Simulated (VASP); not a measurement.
# Optical spectrum of independent particles: k mesh in 8 materials

VASP 6.6.1, optical spectrum of independent particles with LDA. Wanted: ε at zero frequency, electronic within 1 %; spectrum (imaginary part of ε) within 10 %.

Each entry is the loosest tested value from which on all tighter ones lie within half of the tolerance of the tightest run of that material's series.

| Material | ε at zero frequency, electronic: mesh (spacing, 1/Å) | Spectrum (imaginary part of ε): mesh (spacing, 1/Å) |
|---|---|---|
| CdS (F-43m) | 16 × 16 × 16 (0.12) | > 19 × 19 × 19 (< 0.10) |
| PbTe (Fm-3m) | 12 × 12 × 12 (0.14) | > 20 × 20 × 20 (< 0.08) |
| GaN (F-43m) | 13 × 13 × 13 (0.19) | > 21 × 21 × 21 (< 0.11) |
| MoS₂ (P6_3/mmc) | 10 × 10 × 3 (0.23) | 13 × 13 × 3 (0.18) |
| SnO (P4/nmm) | 7 × 7 × 6 (0.24) | > 11 × 11 × 9 (< 0.15) |
| TiO₂ (P4_2/mnm) | 5 × 5 × 7 (0.30) | > 8 × 8 × 12 (< 0.18) |
| LiCl (Fm-3m) | 7 × 7 × 7 (0.30) | 23 × 23 × 23 (0.09) |
| HfO₂ (Fm-3m) | 5 × 5 × 5 (0.43) | 18 × 18 × 18 (0.12) |

A ≤ means that even the loosest run tried was enough; a > means that the value before the tightest run was still off, so the need isn't settled.

The spacing is the largest over the three reciprocal axes, with the factor 2π.

In 8 of the 8 materials the spectrum (imaginary part of ε) asks for a tighter value than the ε at zero frequency, electronic.

Cost: 8 timed runs behind this (LDA relaxation; inputs of 2 to 6 atoms) took 7.4 to 17 min of wall time each (median 10 min), on 4 MPI ranks of various AMD EPYC and Intel Xeon processors. Launch command: `mpirun -np 4 vasp_std > vasp.out`. The hosts were shared with other jobs, which can slow a run.
